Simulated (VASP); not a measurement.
A calculation with VASP 6.6.1 of BaO2 (ASE script, structure typed inline):

File run.py:

```python
from ase import Atoms
from ase.calculators.vasp import Vasp
from ase.dft.bandgap import bandgap

atoms = Atoms(
    ['Ba', 'O', 'O'],
    cell=[[-1.9008, 1.9008, 3.3893], [1.9008, -1.9008, 3.3893], [1.9008, 1.9008, -3.3893]],
    scaled_positions=[[0.0, 0.0, 0.0], [0.6093, 0.6093, 0.0], [0.3907, 0.3907, 0.0]],
    pbc=True,
)
calc = Vasp(
    directory='calc',
    xc='lda',
    pp='LDA',
    setups='recommended',
    prec='Accurate',
    encut=520,
    ediff=1e-07,
    ismear=0,
    sigma=0.02,
    lreal=False,
    lasph=True,
    nelm=60,
    algo='Fast',
    isif=2,
    lwave=False,
    lcharg=False,
    kpts=[10, 10, 10],
    gamma=True,
    nbands=18,
)
atoms.calc = calc

print('energy (eV):', atoms.get_potential_energy())
print('free energy (eV):', atoms.get_potential_energy(force_consistent=True))
print('forces (eV/A):')
print(atoms.get_forces())
print('stress (eV/A^3, Voigt):', atoms.get_stress())
print('Fermi level (eV):', calc.get_fermi_level())
gap, top, bottom = bandgap(calc)
print('band gap (eV):', gap, 'from (spin, k, band)', top, 'to', bottom)
```

Potentials or basis: VASP PAW LDA potentials, release 64 (Ba_sv, O).

Launch:

```sh
$ python run.py
```

**Question.** Write the same calculation in another form: native input, structure from a POSCAR.

**Answer.** As run:

File INCAR:

```
SYSTEM = BaO2
PREC = Accurate ; ENCUT = 520
EDIFF = 1E-6 ; ISMEAR = 0
SIGMA = 0.02 ; LREAL = .FALSE.
LASPH = .TRUE. ; NELM = 60
ALGO = Normal ; ISIF = 2
LWAVE = .FALSE. ; LCHARG = .FALSE.
GGA = CA ; NBANDS = 18
```

Contents of KPOINTS:

```
regular mesh
0
G
  10 10 10
  0 0 0
```

Contents of POSCAR:

```
BaO2
1.0
   -1.9008000000      1.9008000000      3.3893000000
    1.9008000000     -1.9008000000      3.3893000000
    1.9008000000      1.9008000000     -3.3893000000
Ba O
1 2
Direct
    0.0000000000      0.0000000000      0.0000000000
    0.6093000000      0.6093000000      0.0000000000
    0.3907000000      0.3907000000      0.0000000000
```

Potentials or basis: VASP PAW LDA potentials, release 64 (Ba_sv, O).

Launch:

```bash
$ cat potpaw_LDA.64/Ba_sv/POTCAR potpaw_LDA.64/O/POTCAR > POTCAR
$ mpirun -np 1 vasp_std > vasp.out
```

Both were run:

|  | ASE script, structure typed inline | native input, structure from a POSCAR |
| --- | --- | --- |
| Pressure | -2.7 GPa | -2.7 GPa |
| Largest force | 0.275 eV/Å | 0.275 eV/Å |
| Band gap on the k mesh | 1.93 eV, direct | 1.93 eV, direct |

Keys that steer only the numerical path or the files written may differ.

Caveat: spin-orbit coupling is left out, which moves the levels of the heavy elements.

Timing: of two timed runs behind this (LDA single point; inputs of 3 atoms), the shorter took 71 s of wall time and the longer 2 min, on one MPI rank of Intel Xeon Platinum 8488C (Sapphire Rapids). The hosts were shared, so the times are rough.
